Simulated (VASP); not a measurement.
Input of a VASP 6.6.1 run:

File INCAR:

```
PREC     = Accurate       # precision mode
ENCUT    = 520            # plane-wave cutoff, eV
EDIFF    = 1E-7           # SCF threshold, eV
ISMEAR   = -1             # smearing method
SIGMA    = 0.05           # smearing width, eV
LREAL    = F              # projectors in reciprocal space
LASPH    = T              # aspherical terms in the spheres
NELM     = 60             # most SCF steps
ALGO     = Normal         # electronic algorithm
ISIF     = 2              # what is computed and relaxed
LWAVE    = F              # write WAVECAR
LCHARG   = F              # write CHGCAR
GGA      = PE             # functional
NBANDS   = 33             # bands
```

Contents of KPOINTS:

```
Automatic mesh
0
Gamma
  7 7 10
```

Contents of POSCAR:

```
CdO2
1.0
    2.7146700000     -5.9523170000      0.0000000000
    2.7146700000      5.9523170000      0.0000000000
   -2.4431500000      0.0000000000      2.7149080000
Cd O
2 4
Direct
    0.1150620000      0.8234620000      0.9451220000
    0.8175580000      0.1123900000      0.9447370000
    0.2266500000      0.6989700000      0.4233330000
    0.6858910000      0.2077890000      0.4035310000
    0.6557140000      0.6602270000      0.8107240000
    0.0326560000      0.0307350000      0.6302130000
```

Potentials or basis: VASP PAW PBE potentials, release 64 (Cd, O).

Launch:

```console
$ cat potpaw_PBE.64/Cd/POTCAR potpaw_PBE.64/O/POTCAR > POTCAR
$ mpirun -np 1 vasp_std > vasp.out
```

(1) Predict the band gap on the k mesh.

(2) What does it give for the pressure?

Answers

(1) none (metal or under the smearing width).

(2) -2.4 GPa.

The PBE single point behind this (6 atoms in its input) needed 9.4 min on one MPI rank of Intel Xeon 6975P-C (Granite Rapids). The host was shared with other jobs.
